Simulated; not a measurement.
Runs of the program on BeCo. It takes space group Pm-3m (No. 221, cubic). Conventional cell: a = 2.606 Å, b = 2.606 Å, c = 2.606 Å, α = 90.00°, β = 90.00°, γ = 90.00°. Co (site symmetry m-3m) has 8 Be at 2.26 Å as nearest neighbours. Around Be (site symmetry m-3m) lie 8 Co at 2.26 Å.

```tsv
spin	fixed moment (μB)	pressure (GPa)	moment (μB)
collinear, ferromagnetic start	4.0	64.3	4.00
collinear, ferromagnetic start	1.0	(b)	1.00
collinear, program default start	0.0	-3.2	0.00
collinear, ferromagnetic start	3.0	31.4	3.00
collinear, ferromagnetic start	2.5	(a)	2.50
collinear, ferromagnetic start	2.0	13.8	2.00
collinear, ferromagnetic start	0.5	-2.5	0.50
collinear, ferromagnetic start	1.5	7.2	1.50
```

Alike in all rows: task single point; level PBE; potentials or basis built-in PAW; cell as given; k mesh 9 × 9 × 9; cutoff (eV) 420; smearing fermi-dirac 0.05 eV.

**Question.** Estimate the missing entries.

**Answer.** (a) 21.7; (b) 1.2.

Caveats: the total moment is fixed, so each spin has its own Fermi level; the thresholds are loose for stress; the pressure on the cell as given is tens of GPa (some runs).

Cost: 8 timed runs behind this (PBE single point; inputs of 2 atoms) took 0.72 to 0.95 s of wall time each (median 0.84 s), on 2 threads of Intel Xeon 6975P-C (Granite Rapids). The hosts were shared, and the program was a development build.
